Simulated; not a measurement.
MgO with Sc replacing Mg: what each run costs

MgO with Sc replacing Mg, cell charge +1. Cell: 54 atoms, space group Fm-3m, a = 8.946 Å, b = 8.946 Å, c = 8.946 Å, α = 60.00°, β = 60.00°, γ = 60.00°.

All runs are DFT with the program on 1 thread of Arm Neoverse V2 (aarch64; 8 cores open to the job, memory cap 3.0 GiB, no GPU), a shared host.

Task: Rank the runs by wall time, shortest first.
A. single point, PBE, 420 eV, 3×3×3 k-points, smearing 0.01 eV
B. relaxation of the ions, PBE, 420 eV, 3×3×3 k-points, smearing 0.01 eV
C. single point at relaxed positions, r2SCAN, 500 eV, 3×3×3 k-points, smearing 0.01 eV

Result: A (71 s, 1.3 GiB), C (2.4 min, 2.6 GiB), B (3.5 min, 1.3 GiB).
